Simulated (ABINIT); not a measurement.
The system is LuH2.

```
Lu H
1.0
     0.00000    2.51650    2.51650
     2.51650    0.00000    2.51650
     2.51650    2.51650    0.00000
Lu H
1 2
Direct
  0.00000 0.00000 0.00000
  0.75000 0.75000 0.75000
  0.25000 0.25000 0.25000
```

Base run:

| Property | Result |
| --- | --- |
| Program | ABINIT 10.8.3 (patched build) |
| Functional | SOGGA |
| Potentials or basis | JTH PAW PBE v2.0 |
| Cutoff | 816 eV |
| k mesh | 9 × 9 × 9 |
| Occupations | fermi-dirac, width 0.05 eV |
| Spin | no spin polarisation |

Its results: band gap on the k mesh none (metal or under the smearing width); pressure -4.3 GPa.

Problem. The run is repeated on the same cell with these changes: functional from SOGGA to WC. What comes out?

Solution. Band gap on the k mesh none (metal or under the smearing width); pressure -3.7 GPa.

Caveats: the PAW data sets were made with another functional, which shifts forces and pressure a little; spin-orbit coupling is left out, which moves the levels of the heavy elements.

Wall-clock times with 3 atoms in the input: SOGGA band structure, 4.5 min; WC band structure, 5.1 min. They ran on one thread of Arm Neoverse V2. Launch command: `abinit run.abi > log 2>&1`. The times give a sense of scale, and aren't a controlled comparison. The hosts were shared, so the times are rough.
